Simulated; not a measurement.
Set up this calculation, as the native input.

| Item | Value |
| --- | --- |
| Task | single point |
| Functional | PBE |
| Potentials or basis | built-in PAW |
| Cutoff | 420 eV (not typed: the program's choice for these potentials) |
| k mesh | 9 × 9 × 9 |
| Occupations | fermi-dirac, width 0.05 eV |
| Spin | no spin polarisation |

The system is K2CuF4.

```
CELL_PARAMETERS angstrom
-2.07350 2.07350 6.36500
2.07350 -2.07350 6.36500
2.07350 2.07350 -6.36500
ATOMIC_POSITIONS crystal
Cu 0.00000 0.00000 0.00000
K 0.64310 0.64310 0.00000
K 0.35690 0.35690 0.00000
F 0.84770 0.84770 0.00000
F 0.15230 0.15230 0.00000
F 0.50000 0.00000 0.50000
F 0.00000 0.50000 0.50000
```

The input as run:

input.yaml

```yaml
crystal:
  lattice:
    - [-2.0735, 2.0735, 6.365]
    - [2.0735, -2.0735, 6.365]
    - [2.0735, 2.0735, -6.365]
  atoms:
    - { symbol: Cu, position: [0.0, 0.0, 0.0] }
    - { symbol: K, position: [0.6431, 0.6431, 0.0] }
    - { symbol: K, position: [0.3569, 0.3569, 0.0] }
    - { symbol: F, position: [0.8477, 0.8477, 0.0] }
    - { symbol: F, position: [0.1523, 0.1523, 0.0] }
    - { symbol: F, position: [0.5, 0.0, 0.5] }
    - { symbol: F, position: [0.0, 0.5, 0.5] }
hamiltonian:
  xc: pbe
  pseudopotentials: { kind: paw }
kpoints:
  mp_grid: { grid: [9, 9, 9] }
scf:
  occupations: { method: fermi_dirac, width: 0.05 }
output:
  forces: true
  stress: true
  eigenvalues: true
```

Potentials or basis: built-in PAW.

Launch:

```console
$ dft run input.yaml --threads 4 --pin off --max-ram 11264MiB --backend cpu --events-out ev --progress --plain --runs-dir out
```

Results of the run:

```yaml
Pressure: 1.6 GPa
Largest_force: 0.342 eV/Å
Band_gap_on_the_k_mesh: none (metal or under the smearing width)
```

Caveat: the pressure holds a Pulay correction of +0.5 GPa for the finite cutoff; an odd number of electrons without spin polarisation forces a metal; a magnetic or distorted state may lie lower; the run has no spin polarisation; semilocal functionals often make such compounds metallic where correlation or magnetic order opens a gap, which also shifts bond lengths.

Wall time 4.4 s on 4 threads of Arm Neoverse V2 (shared host), peak memory 0.57 GiB.
